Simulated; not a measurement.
Deforming TaS2

```xyz
3
Lattice="3.3500 0.0000 0.0000 -1.6750 2.9012 0.0000 0.0000 0.0000 5.8600" Properties=species:S:1:pos:R:3 pbc="T T T"
Ta    0.0000    0.0000    0.0000
S     0.0000    1.9341    1.4650
S     1.6750    0.9671    4.3950
```

Atom numbers follow the list: Ta1, S2, S3.

The cell comes from COD entry 1537360, which wasn't checked; take it as a given geometry. It differs from other determinations.

Spin polarisation is left out, and whether a magnetic state lies lower isn't shown here.

Spin–orbit coupling is left out, though it moves levels of the heavy atoms by tenths of an eV or more.

Computed with an electronic-structure code, DFT, PBEsol, PAW with the program's default frozen-core files, scalar-relativistic.

Numerical set-up: a Γ-centred 8×8×4 k mesh, Fermi–Dirac smearing of 0.02 eV, cutoff 420 eV, no spin polarisation; the PAW files were made with PBE, and the program remakes their frozen cores for this functional.

The unchanged cell is at 4.35 GPa.

In a metal, stresses and small energies carry noise from the k mesh.

x, y and z are the Cartesian axes of the cell as listed; fractional coordinates follow a strain, and an engineering shear is twice the off-diagonal strain component.

Problem. With this change (equal xy, yz and zx engineering shear strains of -2 %), what becomes of the energy and stress and forces?

Solution. Energy change +4.0 meV/atom; stress change (xx, yy, zz, yz, xz, xy) -0.94, 1.05, 0.21, 2.10, 1.07, 0.38 GPa, compression positive; change of the force on S2 (0.122, 0.252, 0.025) eV/Å.

With equal xy, yz and zx engineering shear strains of -1 %: energy change +0.9 meV/atom; stress change (xx, yy, zz, yz, xz, xy) -0.54, 0.52, 0.13, 0.99, 0.44, 0.06 GPa, compression positive; change of the force on S2 (0.051, 0.118, 0.015) eV/Å.

Problem. With this change (equal xy, yz and zx engineering shear strains of +1 %), what becomes of the energy and stress and forces?

Solution. Energy change +0.8 meV/atom; stress change (xx, yy, zz, yz, xz, xy) 0.56, -0.58, 0.13, -0.97, -0.42, -0.03 GPa, compression positive; change of the force on S2 (-0.051, -0.115, 0.015) eV/Å.

Problem. With this change (equal xy, yz and zx engineering shear strains of +2 %), what becomes of the energy and stress and forces?

Solution. Energy change +3.7 meV/atom; stress change (xx, yy, zz, yz, xz, xy) 1.15, -1.03, 0.19, -2.06, -1.01, -0.30 GPa, compression positive; change of the force on S2 (-0.122, -0.242, 0.025) eV/Å.

Cost: 5 timed runs behind this (inputs of 3 atoms) took 14 to 24 s of wall time each (median 18 s), on one thread of Arm Neoverse N1 or Intel Xeon 6975P-C (Granite Rapids). Launch command: `dft run input.yaml --threads 1 --pin off --max-ram 4096MiB --backend cpu --events-out ev --progress --plain --runs-dir out`. The hosts were shared, so the times are rough. The program was a development build.
